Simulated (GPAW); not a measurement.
Runs of GPAW 26.7.0 on NbB2. It takes space group P6/mmm (No. 191, hexagonal). Conventional cell: a = 3.086 Å, b = 3.086 Å, c = 3.306 Å, α = 90.00°, β = 90.00°, γ = 120.00°. Around Nb (site symmetry 6/mmm) lie 12 B at 2.43 Å. B (site symmetry -6m2) has 3 B at 1.78 Å as nearest neighbours. 

```tsv
task	level	spin	cell	k mesh	smearing	band path	band points	spin axis theta (degrees)	spin axis phi (degrees)	soc after scf	gap on the mesh (eV)	pressure (GPa)	relaxed volume (Å³/atom)
band structure	LDA	off	as given	10 × 10 × 8	fermi-dirac 0.05 eV	GMKGALHA,LM,KH	60	-	-	-	-	-6.7	-
band structure	RPBE+D4	SOC, no magnetisation	atoms moved at random, drawn with an rms of 0.1 Å	7 × 7 × 6	fermi-dirac 0.02 eV	GMKGALHA,LM,KH	60	0	0	second variation	-	-5.2	-
relaxation of cell and atoms	revPBE+D4	off	relaxed	10 × 10 × 8	fermi-dirac 0.05 eV	-	-	-	-	-	none	0.0	8.89
relaxation of cell and atoms	LDA	off	relaxed	10 × 10 × 8	fermi-dirac 0.05 eV	-	-	-	-	-	none	-0.1	8.89
relaxation of cell and atoms	revPBE+D3(BJ)	off	relaxed	10 × 10 × 8	fermi-dirac 0.05 eV	-	-	-	-	-	none	-0.1	(a)
```

Alike in all rows: potentials or basis the program's PAW data sets (release 1.2.1) made for this functional, pw; cutoff (eV) 800.

Fill in the values left out.

(a) 8.87.

Caveats: pairwise dispersion overbinds metals, which lowers pressure and volume (some runs); the real-space grid changes only in steps as the cell moves (some runs); spin-orbit coupling was added after a scalar SCF, so levels and gaps hold it while energy, forces, pressure and moments don't (some runs); this program's spin-orbit splittings come out too wide for heavy elements (some runs).

A k mesh can miss the band edges, and rows without SOC leave out spin-orbit coupling on Nb.

A gap of «none» marks a metal or a gap under the smearing width.

Runs at the PBE level aren't shown here.

Wall times with 3 atoms in the input: LDA band structure, 70 s; RPBE+D4 band structure, 83 s; LDA cell relaxation, 3.1 min; revPBE+D3(BJ) cell relaxation, 3.3 min; revPBE+D4 cell relaxation, 6.3 min. They ran on one thread of Arm Neoverse V1 or Intel Xeon Platinum 8488C (Sapphire Rapids). The times give a sense of scale, and aren't a controlled comparison. The hosts were shared, so the times are rough.
